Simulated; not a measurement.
AgAu as a strained film

Computed with an electronic-structure code, DFT PBEsol, scalar-relativistic, plane waves, PAW. (420 eV cutoff, 18×18×10 k-mesh, Gaussian smearing of 0.10 eV, no spin polarisation)

Reference structure (relaxed):

```
Ag Au
1.0
     2.87026    0.00000    0.00000
    -1.43513    2.48572    0.00000
     0.00000    0.00000    4.71786
Ag Au
1 1
Direct
  0.00000 0.00000 0.50000
  0.66667 0.33333 0.00000
```

The a-b plane is strained alike in both directions, as on a substrate, while c and the atoms relax within the symmetry that the strain leaves. Stress is positive in compression; energies are free energies at the smearing used, per atom. In a metal the modulus and the response of c depend on the k mesh and the smearing, and in simple metals such as Al they can be off by tens of per cent.

Spin–orbit coupling is left out, which can shift energies with elements as heavy as these.

```tsv
strain (%)	c (Å)	σ in plane (GPa)	ΔE (meV/atom)
-4.5	4.9595	13.08	54.66
-3.0	4.8811	7.47	22.84
-1.5	4.7944	3.53	5.53
+0.0	4.7179	0.00	0.00
+1.5	4.6496	-2.95	4.81
+3.0	4.5865	-5.39	18.01
+4.5	4.5290	-7.52	38.59
```

Problem. Get the biaxial modulus twice, from the stresses and from the energies of the innermost pair.

Solution. From stress: M = −Δσ/Δε = (3.53 − (-2.95)) / 0.030 = 216 GPa. Two in-plane directions each store σε/2, so the energy density is Mε²: M = (mean ΔE)/(V ε²) = 5.17 meV / (16.830 Å³ × 0.015²) × 0.16022 GPa Å³/meV = 219 GPa. The two agree.

Problem. How well does Mε², with M from the stresses, predict the outermost points?

Solution. 45.9 meV predicted against 54.7 computed at -4.5 %; 45.9 meV predicted against 38.6 computed at +4.5 %. Compression costs more than stretching, the usual sign of bonds that stiffen as they shorten.

Problem. How does c respond, and up to what thickness can a film with 1 % or 2 % misfit stay coherent on a thick substrate?

Solution. c answers with ε_c = −1.02 ε. In an isotropic solid that ratio is 2ν/(1 − ν), so ν = r/(2 + r) = 0.34. A film of thickness h stores Mε²h per area, 21.6 mJ/m² per nm at 1 %. The Matthews–Blakeslee balance for pure edge misfit dislocations, h = b/(8πf(1 + ν)) × (ln(h/b) + 1), with b taken as the in-plane vector a = 2.87 Å, solved by iteration, gives 2.8 nm at f = 1 % and 0.9 nm at 2 %. This is an isotropic estimate in which the moduli cancel; the real Burgers vector, glide system, anisotropy and slow kinetics can shift it by a factor of a few, mostly upward.

Wall time of the runs with 2 atoms in the input, where recorded: PBEsol single point, 12 s; PBEsol cell relaxation (6 runs), 27 to 38 s each. They ran on one thread (processor not recorded). The times give a sense of scale, and aren't a controlled comparison. The program was a development build.
